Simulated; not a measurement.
## From barrier to diffusion: Sb in Ta

Level of theory: DFT PBE, scalar-relativistic, plane waves, PAW. (420 eV cutoff, 4×4×4 k-mesh, shifted by half a step, Gaussian smearing of 0.10 eV, no spin polarisation)

Host crystal, relaxed:

```
Ta
1.0
    -1.65953    1.65953    1.65953
     1.65953   -1.65953    1.65953
     1.65953    1.65953   -1.65953
Ta
1
Direct
  0.00000 0.00000 0.00000
```

In a supercell of 16 host sites, Sb trades places with a neighbouring Ta vacancy, moving 2.50 Å. Climbing-image nudged elastic band at fixed cell; the order of the saddle wasn't checked, and the small cell leaves errors of about a tenth of an eV.

A cell with an odd number of electrons and no spin polarisation is a metal by construction and may be lower with spin. Spin-orbit coupling is left out, which matters for the bands and energies of heavy elements.

```tsv
image	path (Å)	E − E(0) (eV)
0	0.00	0.000
1	0.41	0.185
2	0.82	0.519
3	1.23	0.654
4	1.64	0.519
5	2.05	0.185
6	2.46	0.000
```

**Question.** What are the barriers forward and back, and what attempt frequency does the shape suggest?

**Answer.** Forward 0.65 eV, back 0.65 eV, the ends being level. For a sinusoidal profile E_b sin²(πx/l), with the Sb atom alone moving, ν = (1/l)√(E_b/2m) = 2.0×10¹² s⁻¹, within an order of magnitude of the customary 10¹³ s⁻¹; a true prefactor needs the vibrations at the minimum and at the saddle.

**Question.** With ν = 10¹³ s⁻¹, how often does the exchange happen at 300, 600 and 1000 K once atom and vacancy are neighbours, taking the host as solid throughout? Does that give the diffusivity?

**Answer.** k = ν exp(−E_b/k_BT):
```tsv
T (K)	k (1/s)	wait (s)
300	101	9.9×10⁻³
600	3.2×10⁷	3.1×10⁻⁸
1000	5.0×10⁹	2.0×10⁻¹⁰
```

No. The atom can jump only when a vacancy is beside it, so where vacancies are thermal the activation energy of diffusion adds the vacancy's formation energy less any binding to Sb; where doping, quenching or off-stoichiometry fixes their number, it doesn't. And repeated exchanges only swap the two back and forth: Sb gets on when the vacancy moves round it by other jumps, which the correlation factor counts. An error of 0.1 eV in the barrier changes k by a factor of 48 at 300 K and 3.2 at 1000 K.

Cost: 1 run of about 64 core-minutes, on Arm Neoverse V1 (shared hosts).